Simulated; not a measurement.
## MnH2O2 (Pyrochroite): the effect of fixed moment

The system is MnH2O2 (Pyrochroite).

```
CELL_PARAMETERS angstrom
3.25000 0.00000 0.00000
-1.62500 2.81458 0.00000
0.00000 0.00000 4.48000
ATOMIC_POSITIONS crystal
Mn 0.00000 0.00000 0.00000
O 0.66667 0.33333 0.77400
O 0.33333 0.66667 0.22600
H 0.66667 0.33333 0.55400
H 0.33333 0.66667 0.44600
```

Alike in all runs:

| Quantity | Value |
| --- | --- |
| Program | unnamed code |
| Task | single point |
| Functional | PBE |
| Potentials or basis | built-in PAW |
| Cutoff | 420 eV (not typed: the program's choice for these potentials) |
| k mesh | 8 × 8 × 5 |
| Occupations | fermi-dirac, width 0.05 eV |

Task: One run gave: energy over the lowest run 2546.2 meV/atom; pressure 53.3 GPa; largest force 3.30 eV/Å. Which fixed moment did it use?
A. 6
B. 8
C. 3
D. 5
E. 0

Result: B.

```tsv
fixed moment	spin	starting moments	energy over the lowest run (meV/atom)	pressure (GPa)	largest force (eV/Å)
0	collinear spin, program default start	-	374.9	-12.6	0.51
1	collinear spin, ferromagnetic start	[1.0, 0.0, 0.0, 0.0, 0.0] μB	313.0	-7.4	0.51
2	collinear spin, ferromagnetic start	[2.0, 0.0, 0.0, 0.0, 0.0] μB	295.8	-8.1	0.41
3	collinear spin, ferromagnetic start	[3.0, 0.0, 0.0, 0.0, 0.0] μB	216.0	-2.3	0.39
4	collinear spin, ferromagnetic start	[4.0, 0.0, 0.0, 0.0, 0.0] μB	118.9	3.6	0.63
5	collinear spin, ferromagnetic start	[5.0, 0.0, 0.0, 0.0, 0.0] μB	0.0	10.9	1.32
6	collinear spin, ferromagnetic start	[6.0, 0.0, 0.0, 0.0, 0.0] μB	690.6	24.2	0.45
8	collinear spin, ferromagnetic start	[8.0, 0.0, 0.0, 0.0, 0.0] μB	2546.2	53.3	3.30
```

Caveats: the total moment is fixed, so each spin has its own Fermi level; the thresholds are loose for stress; a cell with one magnetic atom can't hold antiferromagnetic order, which such compounds often take (some runs); forces of over 1 eV/Å show positions far from the minimum, so gaps and moduli don't describe the material at rest (some runs); the pressure on the cell as given is tens of GPa (some runs).

Time and hardware: 8 timed runs behind this (PBE single point; inputs of 5 atoms) took 1.5 to 15 s of wall time each (median 3.4 s), on 2 threads of Intel Xeon Platinum 8259CL (Skylake/Cascade Lake). Launch command: `dft run input.yaml --threads 2 --pin off --max-ram 5632MiB --backend cpu --events-out ev --progress --plain --runs-dir out`. The hosts were shared, so the times are rough. The program was a development build.
